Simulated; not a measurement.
HgS:

```xyz
2
Lattice="0.0000 2.9259 2.9259 2.9259 0.0000 2.9259 2.9259 2.9259 0.0000" Properties=species:S:1:pos:R:3 pbc="T T T"
Hg    0.0000    0.0000    0.0000
S     4.3888    4.3888    4.3888
```

Measurements of this composition are mostly on another form, of space group No. 152.

| Property | Result |
| --- | --- |
| Program | unnamed code |
| Task | relaxation of cell and atoms |
| Functional | LDA |
| Potentials or basis | built-in PAW |
| Cutoff | 420 eV (not typed: the program's choice for these potentials) |
| k mesh | 8 × 8 × 8 |
| Occupations | fermi-dirac, width 0.05 eV |
| Spin | no spin polarisation |

At the start: volume 25.05 Å³/atom.

Where does the relaxation end?

It ends after 4 steps and the volume is 24.54 Å³/atom (-2.0 %); space group F-43m (No. 216, to 0.05 Å).

Step by step:
| step | energy change (eV) | largest force (eV/Å) | volume (Å³) |
| --- | --- | --- | --- |
| 1 | 0.0000 | 0.0000 | 50.09 |
| 2 | -0.0043 | 0.0000 | 49.02 |
| 3 | -0.0043 | 0.0000 | 49.09 |
| 4 | -0.0042 | 0.0000 | 49.09 |

Final structure:
```xyz
2
Lattice="0.0000 2.9061 2.9061 2.9061 0.0000 2.9061 2.9061 2.9061 0.0000" Properties=species:S:1:pos:R:3 pbc="T T T"
Hg    0.0000    0.0000    0.0000
S     4.3592    4.3592    4.3592
```

Caveat: the plane-wave basis is chosen anew once the cell has moved, so the energies of steps on either side of that aren't comparable; the PAW data sets come from PBE, with cores solved anew for the run's functional, which leaves a small shift of forces and pressure.

The LDA cell relaxation behind this (2 atoms in its input) took 9.4 s (wall time) on 2 threads of Intel Xeon at 2.5 GHz (Skylake/Cascade Lake), with a peak memory of 0.36 GiB. Launch command: `dft run input.yaml --threads 2 --pin off --max-ram 5632MiB --backend cpu --events-out ev --progress --plain --runs-dir out`. The host was shared with other jobs. The program was a development build.
